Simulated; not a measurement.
# MoW (Cmmm): a series of runs, part 2 of 2

Earlier steps stand in the parts before.

**3. Relaxation of cell and atoms, PBE, target pressure 20 GPa, at which the enthalpy is minimised**

File input.yaml:

```yaml
crystal:
  lattice:
    - [1.5792827, -2.23429939, 0.0]
    - [1.5792827, 2.23429939, 0.0]
    - [0.0, 0.0, 4.48659404]
  atoms:
    - { symbol: W, position: [0.5, 0.5, 0.5] }
    - { symbol: Mo, position: [0.0, 0.0, 0.0] }
hamiltonian:
  xc: pbe
  pseudopotentials: { kind: paw }
kpoints:
  mp_grid: { grid: [10, 10, 6] }
scf:
  occupations: { method: fermi_dirac, width: 0.05 }
output:
  forces: true
  stress: true
  eigenvalues: true
relax:
  f_tol: 0.01
  max_steps: 40
  cell: { stress_tol: 0.05, p_target: 20.0 }
```

Potentials or basis: built-in PAW.

Launch:

```
> dft run input.yaml --threads 2 --pin off --max-ram 5632MiB --backend cpu --events-out ev --progress --plain --runs-dir out
```

What it wrote:

```text
Warning: RAYON_NUM_THREADS=2 ignored (pool sized by the plan → 2); use --threads N
Engine: dft, x86_64-unknown-linux-gnu
Pseudopotentials: kind: paw
Pseudopotential: W, paw, valence charge 14, recommended cutoff 420 eV (normal), W.paw
Pseudopotential: Mo, paw, valence charge 14, recommended cutoff 420 eV (normal), Mo.paw
Functional definition: PBE
  parameter kappa = 0.804
  parameter beta = 0.06672455060314922
  exchange = pbe_x(kappa = kappa, mu = beta*pi^2/3)
  correlation = pbe_c(beta = beta)
Crystal: 2 atoms, lattice volume = 31.663 Å³
Basis set: ecut = 420 eV, 633 PW (Γ), exchange–correlation on 40×40×60 points (8 copies of the dense FFT grid, shifted against one another)
Bands: 18, of which v1, the nominal top of the filled ones, is band 14 counted from 1 (13 counted from 0)
Symmetry: 8 space group operations
Space group: Cmmm (ITA 65), of the structure as read, at distance tolerance 3.2e-5 Å
k-points: 124 of 600
Non-local potential: W, projectors of the file, l = 0: 3, l = 1: 2, l = 2: 2, l = 3: 1
Non-local potential: Mo, projectors of the file, l = 0: 3, l = 1: 2, l = 2: 2, l = 3: 1
PAW form: soft (Blöchl's): semilocal exchange-correlation on the pseudo side does not see the compensation charge
PAW one-centre angular grid: W, 590 points (default); XC on 64 Gauss nodes
PAW one-centre angular grid: Mo, 590 points (default); XC on 64 Gauss nodes
Initial density: superposition of atomic densities (neutral atoms: chi_scale 0, normalization atom), corrected by the library's trained network
Initial wavefunctions: pseudopotential atomic-orbital guess
[... 104 lines left out ...]
--- Per-component energies (eV) ---
  E_band       = -103.240825
  E_kinetic    = 896.075307
  E_local      = -1314.617408  (includes V_loc(G=0)·N_el)
  E_nonlocal   = 143.552307
  E_hartree    = 455.719050
  E_xc         = -452.333095
  E_vxc        = -470.363749  (∫ρ·V_xc dr)
  E_paw        = -11764.118637  (= ΣΔE_a)
  E_vpaw       = -269.325363  (= ΣTr[D̂ρ^β])
  E_aug_tail   = -0.000016  (compensation charges beyond the density's cutoff)
  E_ewald      = -3304.990254
  E_smearing   = -0.011006  (= −TS)
  E_closure    = 0.000000  (closes the sum)
  Σ components = -15340.723751   (vs F -15340.723751, Δ=0.00e0)
--- Forces (eV/Å), atoms counted from 1 ---
  atom   1  W      0.00000000     0.00000000     0.00000000
  atom   2  Mo     0.00000000     0.00000000     0.00000000
  max |Σ_I F_I| component: 1.97e-31 eV/Å
--- Stress (GPa, compression-positive) ---
       20.018767       0.000000       0.000000
        0.000000      20.023869       0.000000
        0.000000       0.000000      19.986531
  P = ⅓ Tr σ = 20.0097 GPa (200.097 kbar)
--- Band table (eV; the first three rows and the last of 124) ---
  k-point 0: bands = ["-50.8733", "-38.0643", "-15.4059", "-14.7245", "-14.4601", "-11.9915", "-11.6139", "-11.4048", "14.2538", "17.1504", "19.3491", "21.6740", "21.6934", "21.6945", "24.4336", "24.8291", "24.9416", "25.4912"]
  k-point 1: bands = ["-50.8732", "-38.0651", "-15.3664", "-14.7207", "-14.4600", "-12.0475", "-11.6205", "-11.4048", "14.5646", "17.2697", "19.4746", "21.4756", "21.6482", "22.0166", "23.4850", "24.6999", "24.9311", "25.4099"]
  k-point 2: bands = ["-50.8730", "-38.0666", "-15.2835", "-14.7130", "-14.4599", "-12.1633", "-11.6337", "-11.4047", "15.3397", "17.4928", "19.8341", "20.9757", "21.4287", "22.0384", "22.9504", "24.3111", "24.9167", "25.1046"]
  k-point 123: bands = ["-50.7236", "-37.7998", "-15.7639", "-15.2474", "-15.0019", "-12.7489", "-12.1919", "-11.9562", "18.0362", "18.3490", "19.3522", "19.4139", "22.1231", "22.4935", "23.2625", "23.4136", "27.6612", "29.2101"]
--- Relaxed structure (6 steps of the walk, 5 accepted, 1 SCFs on fresh bases) ---
  F+E_penalty+E_count = -15340.72375063 eV   max|allowed force component| = 9.861e-32 eV/Å   (the final SCF, on the basis selected at the relaxed cell)
  cell:  # Å, volume = 30.0153 Å³
    - [1.5548740858643653, -2.1959740910564123, 0.0]
    - [1.5548740858643653, 2.1959740910564123, 0.0]
    - [0.0, 0.0, 4.395317764014365]
  atoms:
    - { symbol: W, position: [0.5, 0.5, 0.49999999999999994] }
    - { symbol: Mo, position: [-1.9054634981470107e-36, -1.9054634981470107e-36, 0.0] }
```

It took 5.9 s on 2 threads of AMD EPYC 9R45 (Zen 5), shared host; peak memory 0.45 GiB.

What came out:

```
Free energy                                            : -15340.7238 eV
Relaxed volume                                         : 15.01 Å³/atom
Relaxed cell                                           : a = 2.691 Å, b = 2.691 Å, c = 4.395 Å, α = 90.00°, β = 90.00°, γ = 109.40°
Space group after relaxing (to 0.05 Å)                 : Cmmm (No. 65)
Energy change on relaxing (the enthalpy is what falls) : +55.9 meV/atom
Ionic steps                                            : 6
Pressure after relaxing                                : 20.0 GPa
Band gap on the k mesh                                 : none (metal or under the smearing width)
```

The path:
```tsv
step	energy change (eV)	largest force (eV/Å)	volume (Å³)
1	0.0000	0.0000	31.66
2	0.0889	0.0000	30.21
3	0.1130	0.0000	30.00
4	0.1128	0.0000	30.00
5	0.1112	0.0000	30.02
6	0.1118	0.0000	30.02
```

Final structure:
```
W Mo
1.0
     1.55487   -2.19597    0.00000
     1.55487    2.19597    0.00000
     0.00000    0.00000    4.39532
W Mo
1 1
Direct
  0.50000 0.50000 0.50000
  0.00000 0.00000 0.00000
```

Caveat: the plane-wave basis is chosen anew once the cell has moved, so the energies of steps on either side of that aren't comparable. The run has no spin-orbit coupling, so splittings on W are missing.

**4. Relaxation of cell and atoms, PBE, target pressure 30 GPa, at which the enthalpy is minimised**

Edit input.yaml of step 3 so:

```diff
@@ -22,2 +22,2 @@
   max_steps: 40
-  cell: { stress_tol: 0.05, p_target: 20.0 }
+  cell: { stress_tol: 0.05, p_target: 30.0 }
```

Launch:

```
> dft run input.yaml --threads 2 --pin off --max-ram 5632MiB --backend cpu --events-out ev --progress --plain --runs-dir out
```

Wall time 5.9 s (2 threads of AMD EPYC 9R45 (Zen 5), shared host); peak memory 0.45 GiB.

Results (log left out):

```yaml
Free_energy: -15340.6021 eV
Relaxed_volume: 14.62 Å³/atom
Relaxed_cell: a = 2.667 Å, b = 2.667 Å, c = 4.358 Å, α = 90.00°, β = 90.00°, γ = 109.43°
Space_group_after_relaxing_to_0.05_Å: Cmmm (No. 65)
Energy_change_on_relaxing_the_enthalpy_is_what_falls: +116.7 meV/atom
Ionic_steps: 7
Pressure_after_relaxing: 30.0 GPa
Band_gap_on_the_k_mesh: none (metal or under the smearing width)
```

Step by step:
```
step  energy change (eV)  largest force (eV/Å)  volume (Å³)
   1              0.0000                0.0000        31.66
   2              0.7202                0.0000        27.43
   3              0.1963                0.0000        29.44
   4              0.2290                0.0000        29.25
   5              0.2342                0.0000        29.22
   6              0.2324                0.0000        29.23
   7              0.2335                0.0000        29.23
```

Final structure:
```cif
data_structure
_symmetry_space_group_name_H-M 'P 1'
_symmetry_Int_Tables_number 1
_cell_length_a 2.6669
_cell_length_b 2.6669
_cell_length_c 4.3583
_cell_angle_alpha 90.000
_cell_angle_beta 90.000
_cell_angle_gamma 109.432
_cell_volume 29.23
loop_
_atom_site_label
_atom_site_type_symbol
_atom_site_fract_x
_atom_site_fract_y
_atom_site_fract_z
_atom_site_occupancy
W1 W 0.50000 0.50000 0.50000 1
Mo1 Mo 0.00000 0.00000 0.00000 1
```

Levels at points of the mesh, in eV from the Fermi level:
| k point | band 12 | band 13 | band 14 | band 15 | band 16 | band 17 |
| --- | --- | --- | --- | --- | --- | --- |
| (0.00, 0.00, 0.00) | -1.53 | -1.52 | -1.51 | 1.39 | 1.72 | 1.84 |
| (0.00, 0.00, -0.50) | -2.88 | -1.98 | -1.85 | 0.99 | 1.09 | 1.75 |
| (0.00, -0.50, 0.00) | -3.41 | -2.19 | -2.01 | 1.26 | 2.03 | 2.60 |
| (0.00, -0.50, -0.50) | -3.90 | 1.21 | 1.58 | 1.74 | 2.09 | 2.86 |
| (-0.50, -0.50, 0.00) | -3.92 | 1.39 | 2.02 | 2.90 | 4.56 | 4.96 |
| (-0.50, -0.50, -0.50) | -3.86 | -1.06 | -0.69 | 0.11 | 0.26 | 4.69 |

Caveat: the plane-wave basis is chosen anew once the cell has moved, so the energies of steps on either side of that aren't comparable.

**5. The runs side by side**

```csv
cell,target pressure (GPa),gap on the mesh (eV),pressure (GPa)
relaxed to 10 GPa,10,none,10.0
relaxed to 20 GPa,20,none,20.0
relaxed to 30 GPa,30,none,30.0
```

Alike in all rows: task relaxation of cell and atoms; level PBE; potentials or basis built-in PAW; no spin polarisation; k mesh 10 × 10 × 6; cutoff (eV) 420; smearing fermi-dirac 0.05 eV.

Caveats: the plane-wave basis is chosen anew once the cell has moved, so the energies of steps on either side of that aren't comparable.

Absolute energies hang on the potentials; compare differences alone.
